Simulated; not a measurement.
**Be2B: how the settings move a single-point run**

How sensitive is a single-point run of Be2B to its settings? A reference run comes first, then one run with altered input.

Computed with an electronic-structure code (reference: DFT, PBE, PAW with the program's default frozen-core files, scalar-relativistic, unless a step's input says otherwise).

## Step 1: The structure to begin with

The structure is trigonal, space group R3m (No. 160). The conventional cell has a = 3.234 Å, b = 3.234 Å, c = 7.922 Å, α = 90.00°, β = 90.00°, γ = 120.00°. Be (site symmetry 3m) is surrounded by 4 B at 1.92 to 2.18 Å. Be (site symmetry 3m) is surrounded by 4 B at 1.88 to 2.02 Å. Around B (site symmetry 3m) lie 8 Be at 1.88 to 2.18 Å.

Structure file:

```
Be B
1.0
     0.00000    2.28688    2.28688
     2.28688    0.00000    2.28688
     2.28688    2.28688    0.00000
Be B
2 1
Direct
  0.78750 0.73750 0.73750
  0.25000 0.25000 0.25000
  0.96250 0.01250 0.01250
```

## Step 2: Reference

Input file input.yaml:

```yaml
crystal:
  lattice:
    - [0.0, 2.2868789639, 2.2868789639]
    - [2.2868789639, 0.0, 2.2868789639]
    - [2.2868789639, 2.2868789639, 0.0]
  atoms:
    - { symbol: Be, position: [0.7875, 0.7375, 0.7375] }
    - { symbol: Be, position: [0.25, 0.25, 0.25] }
    - { symbol: B, position: [-0.0375, 0.0125, 0.0125] }
kpoints:
  mp_grid: { grid: [11, 11, 11] }
scf:
  occupations: { method: fermi_dirac, width: 0.05 }
hamiltonian:
  xc: pbe
  pseudopotentials: { kind: paw }
output:
  forces: true
  stress: true
  eigenvalues: true
  efg: { contact_densities: true }
  populations: true
```

Launch:

```bash
$ dft run input.yaml --threads 1 --pin off --max-ram 3072MiB --backend cpu --events-out ev --progress --plain --runs-dir out
```

## Step 3: Changed: xc rpbe

Changes to input.yaml since step 2:

```diff
@@ -14,3 +14,3 @@
 hamiltonian:
-  xc: pbe
+  xc: rpbe
   pseudopotentials: { kind: paw }
@@ -22 +22,5 @@
   populations: true
+  write_density: true
+  write_potential: true
+  elf: true
+  volumetric_format: npy
```

What does the calculation give? Wanted: for each run, ending; energy change; pressure; gap; force.

**Answer**, as computed:

```tsv
run	ending	energy change	pressure (GPa)	gap (eV)	force (eV/Å)	cycles	time
reference	converged	-	1.6	0.00	1.54	6	1.6 s
1: xc rpbe	converged	not comparable	4.8	0.00	1.57	6	1.6 s
```

Times don't compare one to one where runs were asked for different outputs or read a saved state (see the inputs); cycles may leave out searches for a lower state.

Residual by cycle in the longest SCF loop of each run; runs are numbered as in the table. The quantity is the density residual dr2, in eV.

```tsv
cycle	reference	run 1
1	0.00235	0.00387
2	6.2e-5	2.2e-4
3	6.1e-6	2.0e-5
4	5.2e-8	4.7e-8
5	1.5e-9	3.2e-9
6	2.0e-11	2.3e-11
```

**Reading.** After a change of functional the difference of the totals has no physical meaning; the pressure goes from 1.6 to 4.8 GPa and the largest force goes from 1.54 to 1.57 eV/Å. At this fixed cell a higher pressure means that this functional prefers a larger volume than the reference.

Timing: two timed runs behind this (inputs of 3 atoms) took 1.6 s of wall time each, on one thread of AMD EPYC 9R45 (Zen 5). The hosts were shared with other jobs. The program was a development build.
